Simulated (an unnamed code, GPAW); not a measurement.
# ZnGa2S4 with GLLB-SC from a Python script

These are simulated results from GPAW 26.7.0, not measurements. The cell began as a database structure and was relaxed with r2SCAN in plane waves (unnamed code). It may be hypothetical. All runs are without spin polarisation.

The symmetry is I-4 (No. 82, tetragonal); a = 5.313 Å, c = 10.394 Å in the conventional setting, 20.95 Å³ an atom. Zn has 4 S at 2.34 Å; Ga has 4 S at 2.28 Å; Ga has 4 S at 2.29 Å; S has 2 Ga at 2.28–2.29 Å and 1 Zn at 2.34 Å.

GLLB-SC is a model potential. Its fundamental gap is the Kohn-Sham gap plus a derivative discontinuity, which the script evaluates at the band edges among the listed k points. Its total energy isn't variational and serves nothing here.

run.py reads:

```python
import json
from ase import Atoms
from gpaw import GPAW, PW, FermiDirac

atoms = Atoms(['Zn', 'Ga', 'Ga', 'S', 'S', 'S', 'S'],
              cell=[[-2.65626048, 2.65626048, 5.19680438], [2.65626048, -2.65626048, 5.19680438], [2.65626048, 2.65626048, -5.19680438]],
              scaled_positions=[[0.25, 0.75, 0.5], [0.0, 0.0, 0.0], [0.75, 0.25, 0.5], [0.378924316, 0.370204707, 0.509263424], [0.629795293, 0.139058717, 0.008719609], [0.860941283, 0.869660892, 0.490736576], [0.130339108, 0.621075684, 0.991280391]],
              pbc=True)
calc = GPAW(mode=PW(400), xc='GLLBSC', kpts={'size': (4, 4, 4), 'gamma': True},
            occupations=FermiDirac(0.02), maxiter=100, legacy_gpaw=True, txt='gpaw.txt')
atoms.calc = calc
res = {'energy': atoms.get_potential_energy(force_consistent=True)}
res['electrons'] = calc.get_number_of_electrons()
res['k'] = calc.get_ibz_k_points().tolist()
res['levels'] = [calc.get_eigenvalues(kpt=i).tolist() for i in range(len(res['k']))]
points = [[0.0, 0.0, 0.0], [0.0, 0.0, 0.5], [0.25, 0.25, 0.25], [0.0, 0.5, 0.0], [0.5, 0.5, -0.5], [0.315314, 0.684686, -0.315314], [-0.315314, 0.315314, 0.315314], [-0.130629, 0.130629, 0.5], [0.5, 0.5, -0.130629]]
bands = calc.fixed_density(kpts=points, symmetry='off', nbands=round(res['electrons']) // 2 + 6, convergence={'bands': -2}, txt='bands.txt')
res['points'] = [bands.get_eigenvalues(kpt=i).tolist() for i in range(len(points))]
homo, lumo = bands.get_homo_lumo()
potential = calc.hamiltonian.xc.response.calculate_discontinuity_potential(homo, lumo)
res['discontinuity'] = bands.hamiltonian.xc.response.calculate_discontinuity(potential)
json.dump(res, open('results.json', 'w'))
print('free energy (eV):', round(res['energy'], 5))
```

Command: `python run.py`.

The log gpaw.txt, trimmed of paths, versions and times, then the last line on the terminal. An iter line gives the energy in eV and the logarithms of the changes of orbitals (plane waves alone) and density (c: converged):

```
___ ___ ___ _ _ _
 |   |   |_  | | | |

 | | | | | . | | | |

 |__ |  _|___|_____|  26.7.0
 |___|_|

Input parameters:
  kpts: {gamma: True,
         size: (4, 4, 4)}
  maxiter: 100
  mode: {ecut: 400.0,
         name: pw}
  occupations: {fixmagmom: False,
                name: fermi-dirac,
                width: 0.02}
  xc: GLLBSC

System changes: positions, numbers, cell, pbc, initial_charges, initial_magmoms

Initialize ...

species:
  Zn:
    name:    Zinc
    Z:       30.0
    valence: 12
    core:    18
    charge:  0.0  # [|e|]
    compensation charges:
      type: gauss
      rc: 0.37  # [Å]
      lmax: 2
    cutoffs:
      filter: 2.14  # [Å]
      core: 2.23  # [Å]
    projectors
    | kind |    occ | energy [eV] | rcut [Å] |

    |------|--------|-------------|----------|

    |   4s |  2.000 |      -8.797 |    1.286 |

    |   4p |  0.000 |      -3.452 |    1.270 |

    |   3d | 10.000 |     -13.837 |    1.180 |

    |    s |        |      18.415 |    1.286 |

    |    p |        |      23.759 |    1.270 |

    |    d |        |      13.374 |    1.180 |

    Using partial waves for Zn as LCAO basis

  Ga:
    name:    Gallium
    Z:       31.0
    valence: 3
    core:    28
    charge:  0.0  # [|e|]
    compensation charges:
      type: gauss
      rc: 0.37  # [Å]
      lmax: 2
    cutoffs:
      filter: 2.06  # [Å]
      core: 4.02  # [Å]
    projectors
    | kind |    occ | energy [eV] | rcut [Å] |

    |------|--------|-------------|----------|

    |   4s |  2.000 |      -9.380 |    1.164 |

    |   4p |  1.000 |      -3.146 |    1.164 |

    |    s |        |      17.831 |    1.164 |

    |    p |        |      24.065 |    1.164 |

    |    d |        |       0.000 |    1.164 |

    Using partial waves for Ga as LCAO basis

  S:
    name:    Sulfur
    Z:       16.0
    valence: 6
    core:    10
    charge:  0.0  # [|e|]
    compensation charges:
      type: gauss
      rc: 0.24  # [Å]
      lmax: 2
    cutoffs:
      filter: 1.77  # [Å]
      core: 1.66  # [Å]
    projectors
    | kind |    occ | energy [eV] | rcut [Å] |

    |------|--------|-------------|----------|

    |   3s |  2.000 |     -20.260 |    0.974 |

    |   3p |  4.000 |     -10.120 |    0.979 |

    |    s |        |       6.952 |    0.974 |

    |    p |        |      17.091 |    0.979 |

    |    d |        |       0.000 |    0.900 |

    Using partial waves for S as LCAO basis

Reference energy: -197868.568673  # eV

Spin-paired calculation

Convergence criteria:
 Maximum [total energy] change in last 3 cyles: 0.0005 eV / valence electron
 Maximum integral of absolute [dens]ity change: 0.0001 electrons / valence electron
 Maximum integral of absolute [eigenst]ate change: 4e-08 eV^2 / valence electron
 Maximum number of scf [iter]ations: 100
 (Square brackets indicate name in SCF output, whereas a 'c' in
 the SCF output indicates the quantity has converged.)

Symmetries present (total): 4

  ( 1  0  0)  ( 0  1  0)  ( 0  0  1)  (-1 -1 -1)
  ( 0  1  0)  ( 1  0  0)  (-1 -1 -1)  ( 0  0  1)
  ( 0  0  1)  (-1 -1 -1)  ( 0  1  0)  ( 1  0  0)

64 k-points: 4 x 4 x 4 Monkhorst-Pack grid + [1/8,1/8,1/8]
14 k-points in the irreducible part of the Brillouin zone
       k-points in crystal coordinates                weights
   0:     0.00000000    0.00000000    0.00000000          1/64
   1:     0.25000000   -0.25000000    0.00000000          4/64
   2:     0.25000000   -0.25000000    0.25000000          4/64
   3:     0.25000000    0.00000000    0.00000000          8/64
   4:     0.25000000    0.25000000   -0.25000000          2/64
   5:     0.25000000    0.25000000    0.25000000          2/64
   6:     0.50000000    0.00000000    0.25000000          8/64
   7:     0.50000000    0.00000000    0.50000000          4/64
   8:     0.50000000    0.25000000    0.00000000          8/64
   9:     0.50000000    0.25000000    0.25000000          8/64
          ...
  13:     0.50000000    0.50000000    0.50000000          1/64

Wave functions: Plane wave expansion
  Cutoff energy: 400.000 eV
  Number of coefficients (min, max): 2652, 2681
  Pulay-stress correction: 0.000000 eV/Ang^3 (de/decut=0.000000)
  Using FFTW library
  ScaLapack parameters: grid=1x1, blocksize=None
  Wavefunction extrapolation:
    Improved wavefunction reuse through dual PAW basis

Occupation numbers: Fermi-Dirac:
  width: 0.0200  # eV

Eigensolver
   Davidson(niter=2)

Densities:
  Coarse grid: 30*30*30 grid
  Fine grid: 60*60*60 grid
  Total Charge: 0.000000

Density mixing:
  Method: separate
  Backend: msr1
  Linear mixing parameter: 0.05
  old densities: 10
  Width of damping distribution: 1.1
  Damping of long wavelength oscillations: 20

Hamiltonian:
  XC and Coulomb potentials evaluated on a 60*60*60 grid
  Using the GLLBSC Exchange-Correlation functional
  External potential:
    NoExternalPotential

XC parameters: GLLBSC functional being used consists of
  -----------------------------------------------------------------------
  | Weight | Module     | Description                                   |

  -----------------------------------------------------------------------
  |  1.000 | SCREENING  | GGA_X_PBE_SOL with 2 nearest neighbor stencil |

  |  1.000 | RESPONSE   | eps=0.0500 eV                                 |

  |  1.000 | XC         | GGA_C_PBE_SOL with 2 nearest neighbor stencil |

  -----------------------------------------------------------------------

Total number of cores used: 1

Number of atoms: 7
Number of atomic orbitals: 33
Number of bands in calculation: 30
Number of valence electrons: 42
Bands to converge: occupied

... initialized

Initializing position-dependent things.

Density initialized from atomic densities
Creating initial wave functions:
  30 bands from LCAO basis set
Positions:
   0 Zn     2.656260    0.000000    2.598402    ( 0.0000,  0.0000,  0.0000)
   1 Ga     0.000000    0.000000    0.000000    ( 0.0000,  0.0000,  0.0000)
   2 Ga     0.000000    2.656260    2.598402    ( 0.0000,  0.0000,  0.0000)
   3 S      1.329575    1.375898    1.246535    ( 0.0000,  0.0000,  0.0000)
   4 S     -1.280363    1.326686    3.950270    ( 0.0000,  0.0000,  0.0000)
   5 S      1.326686    1.280363    6.443339    ( 0.0000,  0.0000,  0.0000)
   6 S      3.936623    1.329575   -1.246535    ( 0.0000,  0.0000,  0.0000)

Unit cell:
           periodic     x           y           z      points  spacing
  1. axis:    yes   -2.656260    2.656260    5.196804    30     0.1577
  2. axis:    yes    2.656260   -2.656260    5.196804    30     0.1577
  3. axis:    yes    2.656260    2.656260   -5.196804    30     0.1252

  Lengths:   6.412349   6.412349   6.412349
  Angles:  131.056890 131.056890  71.722708

Effective grid spacing dv^(1/3) = 0.1758

iter:   1   -32.485054
iter:   2   -32.632432   -1.05  -0.91
iter:   3   -30.483184   -1.14  -0.91
iter:   4   -30.436084   -1.73  -1.22
iter:   5   -30.263591   -2.05  -1.25
iter:   6   -30.190365   -2.75  -1.66
iter:   7   -30.151081   -3.41  -1.71
iter:   8   -30.183074   -3.25  -1.92
iter:   9   -30.201267   -3.96  -2.44
iter:  10   -30.197339c  -4.66  -2.94
iter:  11   -30.195859c  -5.47  -3.65
iter:  12   -30.194406c  -6.12  -3.57
iter:  13   -30.194239c  -7.00  -3.87
iter:  14   -30.194301c  -7.50c -4.23c

Converged after 14 iterations.

Energy contributions relative to reference atoms: (reference = -197868.568673)

Kinetic:       +113.627960
Potential:     -102.632585
External:        +0.000000
XC:             -42.005233
Entropy (-ST):   -0.000000
Local:           +0.815557
SIC:             +0.000000
--------------------------
Free energy:    -30.194301
Extrapolated:   -30.194301

GLLBSC response reference energy: 1.96593 eV (from HOMO)

Showing only first 2 kpts
 Kpt  Band  Eigenvalues  Occupancy
  0    19      1.96638    2.00000
  0    20      1.96640    2.00000
  0    21      4.83827    0.00000
  0    22      5.76137    0.00000

  1    19      1.29221    2.00000
  1    20      1.85330    2.00000
  1    21      5.91078    0.00000
  1    22      6.20725    0.00000

Fermi level: 2.88909

Gap: 2.872 eV
Transition (v -> c):
  (s=0, k=0, n=20, [0.00, 0.00, 0.00]) -> (s=0, k=0, n=21, [0.00, 0.00, 0.00])
No difference between direct/indirect transitions

free energy (eV): -30.1943
```

The gap in the log is over the mesh alone; results.json adds the listed points. GLLB-SC gives a gap of 3.99 eV (2.872 eV Kohn-Sham over the listed points plus 1.115 eV discontinuity). On the same cell, plane-wave PBE (unnamed code, 8×8×8 k points and the special points) gives a gap of 2.40 eV and r2SCAN a gap of 2.93 eV; on shared hosts these took about 57 and 120 core-seconds on the 7-atom cell. Semilocal gaps usually lie below measured ones.

Spin-orbit coupling is left out.
